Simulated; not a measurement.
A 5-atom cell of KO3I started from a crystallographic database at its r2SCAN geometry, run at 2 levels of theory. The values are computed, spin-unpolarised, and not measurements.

The DDH-PBE0 input:
```yaml
crystal:
  lattice:
    - [3.1196559604, 1.8011342085, 2.6500699174]
    - [-3.1196559604, 1.8011342085, 2.6500699174]
    - [0.0, -3.6022684171, 2.6500699174]
  atoms:
    - { symbol: K, position: [0.0023598138, 0.0023598138, 0.0023598138] }
    - { symbol: I, position: [0.5066299844, 0.5066299844, 0.5066299844] }
    - { symbol: O, position: [0.5470288037, 0.1018525946, 0.5470288037] }
    - { symbol: O, position: [0.5470288037, 0.5470288037, 0.1018525946] }
    - { symbol: O, position: [0.1018525946, 0.5470288037, 0.5470288037] }
  host: atoms
kpoints:
  mp_grid: { grid: [4, 4, 4] }
  band_path:
    path:
      - [0.0, 0.0, 0.0]
      - [0.5, 0.5, 0.5]
      - [0.5253790663, 0.4746209337, 0.5]
      - [0.5, -0.4746209337, 0.4746209337]
      - [0.5, 0.0, 0.0]
      - [0.4873104669, -0.4873104669, 0.0]
      - [0.5126895331, 0.0, 0.4873104669]
      - [0.5, 0.0, 0.5]
    npoints: 1
hamiltonian:
  xc:
    exchange: pbe
    correlation: pbe
    exx: { coeff: inverse_dielectric }
scf:
  occupations: { method: fixed }
  n_extra_bands: 5
output:
  forces: true
  stress: true
  eigenvalues: true
```

Main results, then, where recorded, the levels near the gap in eV from the Fermi energy (columns number the bands from 0), one row a point of the path (Γ, T, H₂, H₀, L, S₀, S₂, F):
```
Crystal: 5 atoms, lattice volume = 89.343 Å³
Symmetry: 6 space group operations
Space group: R3m (ITA 160)
```
```
ε∞ on k-mesh 4×4×4 of a primitive cell: xx 3.8002, yy 3.8002, zz 3.2679; 3/Tr ε∞, of that cell with its empty space = 0.27603373858205116
Basis set: ecut = 420 eV, 1767 PW (Γ)
Bands: 27, of which v1, the nominal top of the filled ones, is band 22 counted from 1 (21 counted from 0)
k-points: 13 of 64 (time reversal used)
Exchange kernel: α = 0.2760, full range, Wigner–Seitz truncation, v(0) = 10960.2344 eV·Å³, q-mesh 4×4×4
hybrid outer 1: dexx = +3.874e-2 eV, tail = 3.46e-4 eV
hybrid outer 2: dexx = +4.126e-6 eV, tail = 1.38e-7 eV, Δε = 2.79e-3 eV, ΔF = 3.01e-2 eV/Å
hybrid outer 3: dexx = +5.278e-9 eV, tail = 7.62e-10 eV, Δε = 7.44e-5 eV, ΔF = 1.18e-4 eV/Å
Free energy (F): -10754.455423 eV
Fermi energy:    4.074283 eV
--- Forces (eV/Å), atoms counted from 1 ---
  atom   1  K       0.00000      0.00000    -0.02402
  atom   2  I       0.00000      0.00000    -0.77330
  atom   3  O     -0.44709      0.25813      0.26579
  atom   4  O       0.00000    -0.51625      0.26579
  atom   5  O       0.44709      0.25813      0.26579
--- Stress (GPa, compression-positive) ---
       -1.611998       0.000000       0.000000
        0.000000      -1.611998       0.000000
        0.000000       0.000000      -0.905849
  P = ⅓ Tr σ = -1.3766 GPa (-13.766 kbar)
```
```tsv
band_19	band_20	band_21	band_22	band_23	band_24
-2.092	-2.050	-1.902	7.124	9.383	9.383
-1.674	-1.339	0.000	4.547	4.547	6.358
-1.677	-1.343	-0.014	4.563	4.577	6.381
-1.677	-1.343	-0.014	4.563	4.577	6.381
-2.148	-1.972	-1.510	6.295	8.865	8.911
-2.189	-1.475	-0.659	5.293	6.156	8.660
-2.189	-1.475	-0.659	5.293	6.156	8.660
-2.189	-1.473	-0.656	5.286	6.149	8.659
```

DDH-PBE0 gives a direct gap of 4.55 eV at T.

Task: Another run on the same cell gave
```
Basis set: ecut = 420 eV, 1767 PW (Γ)
Bands: 27, of which v1, the nominal top of the filled ones, is band 22 counted from 1 (21 counted from 0)
k-points: 13 of 64 (time reversal used)
hybrid outer 1: dexx = +2.916e-2 eV, tail = 2.35e-4 eV
hybrid outer 2: dexx = +2.401e-6 eV, tail = 7.59e-8 eV, Δε = 2.20e-3 eV, ΔF = 2.46e-2 eV/Å
hybrid outer 3: dexx = +3.471e-9 eV, tail = 5.27e-10 eV, Δε = 5.11e-5 eV, ΔF = 4.03e-4 eV/Å
Free energy (F): -10754.029293 eV
Fermi energy:    4.196043 eV
--- Forces (eV/Å), atoms counted from 1 ---
  atom   1  K       0.00000      0.00000    -0.02062
  atom   2  I       0.00000      0.00000    -0.63359
  atom   3  O     -0.36233      0.20919      0.21807
  atom   4  O       0.00000    -0.41838      0.21807
  atom   5  O       0.36233      0.20919      0.21807
--- Stress (GPa, compression-positive) ---
       -1.118128       0.000000       0.000000
        0.000000      -1.118128       0.000000
        0.000000       0.000000      -0.567981
  P = ⅓ Tr σ = -0.9347 GPa (-9.347 kbar)
```
```tsv
band_19	band_20	band_21	band_22	band_23	band_24
-2.039	-2.003	-1.843	6.922	9.137	9.137
-1.621	-1.285	0.000	4.355	4.355	6.131
-1.625	-1.289	-0.014	4.371	4.384	6.153
-1.625	-1.289	-0.014	4.371	4.384	6.153
-2.093	-1.914	-1.486	6.088	8.625	8.679
-2.132	-1.421	-0.651	5.097	5.943	8.415
-2.132	-1.421	-0.651	5.097	5.943	8.415
-2.132	-1.418	-0.648	5.089	5.936	8.414
```
Which level of theory gave it?

Result: It is PBE0, judged by the exchange loop and the size of the gap (a near hybrid could fit too), on 4×4×4; the blocks that differ from the first input, but for the band path:
```yaml
hamiltonian:
  xc: pbe0
```
(crystal.host left out)
The PBE0 gap is direct at T: 4.35 eV. With the atoms held, the mean pressure is -0.9 GPa (compression positive). The stress of a hybrid is loosely converged here.

Totals of different functionals can't be compared.

Spin-orbit coupling is left out, which matters wherever the heavy atoms make up the band edges.

The meshes of the hybrids are coarse, so their gaps aren't converged to the digits shown.

Cost: 6 timed runs behind this (inputs of 5 atoms) took 5.8 to 49 s of wall time each (median 33 s), on 2 threads of AMD EPYC 7R13 (Zen 3), plus one NVIDIA H100 GPU for 2 of the runs. Among them: PBE band structure, 5.8 s on 2 threads; PBE0 single point, 29 s on one NVIDIA H100 GPU, with 2 threads; PBE relaxation, 29 s on 2 threads; r2SCAN relaxation, 37 s on 2 threads. Launch command of the longest: `dft run input.yaml --threads 2 --pin off --max-ram 20275MiB --backend cpu --events-out ev --progress --plain --runs-dir out`. Each time covers all that its run computed. The machines were shared, and the program was a development build.
